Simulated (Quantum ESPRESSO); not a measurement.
## InTe under changes of volume

One of the cells (29.218 Å³/atom); the others are scaled copies at fixed shape and fractional positions:

```
Te In
1.0
     0.00000    3.08000    3.08000
     3.08000    0.00000    3.08000
     3.08000    3.08000    0.00000
Te In
1 1
Direct
  0.50000 0.50000 0.50000
  0.00000 0.00000 0.00000
```

- Program: Quantum ESPRESSO 7.5
- Functional: LDA
- Potentials or basis: PseudoDojo 0.4.1 SR LDA standard
- Cutoff: 1088 eV
- Density cutoff: 4354 eV
- k mesh: 8 × 8 × 8
- Occupations: fermi-dirac, width 0.05 eV
- Spin: no spin polarisation

```csv
volume (Å³/atom),energy over the lowest point (meV/atom),pressure (GPa)
27.465,5.48,2.0
28.049,0.60,0.7
28.634,0.00,-0.4
29.218,3.14,-1.3
29.802,9.59,-2.2
30.387,18.97,-3.0
30.971,?,?
```

What does the run at 30.971 Å³/atom give?

Energy over the lowest point 30.99 meV/atom; pressure -3.6 GPa.

Worked out: A Birch-Murnaghan fit of order 3 (a polynomial in V^(-2/3)) to the other rows has its minimum at 28.43 Å³/atom with B0 = V·E''(V) = 52 GPa and B' = 5.2. It gives 30.89 meV/atom at 30.971 Å³/atom, against the run's 30.99, and -dE/dV = -3.6 GPa, against -3.6.

Energies are extrapolated to zero smearing.

Run times: 7 timed runs behind this (LDA single point; inputs of 2 atoms) took 41 to 46 s of wall time each (median 45 s), on one thread of Arm Neoverse V1. Launch command: `OMP_NUM_THREADS=1 pw.x -in pw.in > pw.out`. The hosts were shared with other jobs.
